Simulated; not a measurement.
## Lu: frozen-core PAW against all-electron methods

```
CELL_PARAMETERS angstrom
3.51805 0.00000 0.00000
-1.75903 3.04672 0.00000
0.00000 0.00000 5.44608
ATOMIC_POSITIONS crystal
Lu 0.33333 0.66667 0.25000
Lu 0.66667 0.33333 0.75000
```

Atoms are numbered in the order listed.

Structure from Materials Project entry mp-145 (possibly hypothetical), not relaxed further.

No spin–orbit coupling, which matters for the heavy atoms here.

Levels of theory: DFT, r2SCAN, PAW with the program's default frozen-core files, scalar-relativistic; DFT, r2SCAN, all-electron PAW with datasets made for the crystal, scalar-relativistic; DFT, r2SCAN, all-electron LAPW, scalar-relativistic.

For PAW: a Γ-centred 12×12×7 k mesh, Fermi–Dirac smearing of 0.03 eV, cutoff 500 eV, no spin polarisation; the PAW files were made with PBE, and the program remakes their frozen cores for this functional. The crystal-made all-electron datasets (AE datasets) take a cutoff of 340 eV at this cell. LAPW targets a basis error of 1 meV/atom. The runs share mesh, smearing and spin set-up. Plane-wave (PAW) pressures include the program's estimate of the Pulay term.

Stress and pressure are positive in compression.

No spin–orbit coupling: at heavy atoms the gradients can be off by tens of per cent for that reason.

In a metal, gradients converge slowly with the k mesh: the values move by tens of per cent from one mesh to another, at times in sign, so only the comparison on one mesh counts.

Levels count from the Fermi level.

```
                             quantity     PAW  AE datasets    LAPW
                       pressure (GPa)   -0.33        -0.33   -0.33
                      stress xx (GPa)   -0.47        -0.47   -0.47
                      stress zz (GPa)   -0.06        -0.05   -0.05
       highest filled level at L (eV)  -2.106       -2.105  -2.105
         lowest empty level at L (eV)   0.090        0.090   0.090
       highest filled level at A (eV)  -4.521       -4.519  -4.520
         lowest empty level at A (eV)   1.401        1.401   1.401
       highest filled level at K (eV)  -0.618       -0.617  -0.617
         lowest empty level at K (eV)   1.459        1.459   1.459
field gradient Vzz at Lu1 (10²¹ V/m²)       ?            ?       –
```

Q: What belongs in the row "field gradient Vzz at Lu1 (10²¹ V/m²)", column "PAW"?

A: 7.50.

Q: Give the missing entry: row "field gradient Vzz at Lu1 (10²¹ V/m²)", column "AE datasets".

A: 7.62.

Timing: 3 timed runs behind this (inputs of 2 atoms) needed 54 to 73 s of wall time each, on one thread of Arm Neoverse V1. Launch command: `dft run input.yaml --threads 1 --pin off --max-ram 2048MiB --backend cpu --events-out ev --progress --plain --runs-dir out`. The hosts were shared, and the program was a development build.
